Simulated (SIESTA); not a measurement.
# InP under changes of volume

One of the cells (25.728 Å³/atom); the others are scaled copies at fixed shape and fractional positions:

```
In P
1.0
     4.16811    0.00000    0.00000
    -2.08406    3.60969    0.00000
     0.00000    0.00000    6.83999
In P
2 2
Cartesian
  0.0000 2.4065 0.0013
  2.0841 1.2032 3.4213
  0.0000 2.4065 2.5637
  2.0841 1.2032 5.9837
```

Measurements of this composition are mostly on another form, of space group No. 216.

* Program: SIESTA 5.4.2
* Functional: PBE
* Potentials or basis: PseudoDojo 0.4 standard (PBE files)
* Basis: DZ (energy shift 0.01 Ry)
* Grid cutoff: 500 Ry
* Energy shift: 0.01 Ry
* k mesh: 7 × 7 × 4
* Occupations: fermi-dirac, width 0.05 eV
* Spin: no spin polarisation

```tsv
volume (Å³/atom)	energy over the lowest point (meV/atom)	pressure (GPa)	gap on the mesh (eV)	largest force (eV/Å)
24.184	51.54	7.5	1.23	0.048
24.699	30.76	5.5	1.10	0.041
25.213	15.93	3.8	0.97	0.035
25.728	6.14	2.3	0.84	0.031
26.242	?	?	?	?
26.757	0.00	-0.3	0.60	0.020
27.272	2.73	-1.4	0.49	0.015
```

Q: What does the run at 26.242 Å³/atom give?

A: Energy over the lowest point 1.01 meV/atom; pressure 0.9 GPa; gap on the mesh 0.72 eV; largest force 0.025 eV/Å.

Worked out: A Birch-Murnaghan fit of order 3 (a polynomial in V^(-2/3)) to the other rows has its minimum at 26.63 Å³/atom with B0 = V·E''(V) = 61 GPa and B' = 4.8 at fixed shape and positions, which overstates the stiffness. It gives 1.02 meV/atom at 26.242 Å³/atom, against the run's 1.01, and -dE/dV = 0.9 GPa, against 0.9. A straight line through the other rows of the gap, of slope -6.19 eV per unit of ln V (its deformation potential), gives 0.72 eV, against the run's 0.72.

Energies are extrapolated to zero smearing.

Caveats: the basis has no polarisation orbitals; semicore shells carry a single zeta, which can move pressures by several GPa and volumes by a few percent; spin-orbit coupling is left out, which moves the levels of the heavy elements; the basis of atomic orbitals isn't converged, which shifts pressures, moduli and gaps.

Timing: 7 timed runs behind this (PBE single point; inputs of 4 atoms) took 35 to 39 s of wall time each (median 38 s), on one thread of Intel Xeon at 2.5 GHz (Skylake/Cascade Lake). Launch command of the longest: `siesta < InP.fdf > InP.out 2>&1`. The hosts were shared with other jobs.
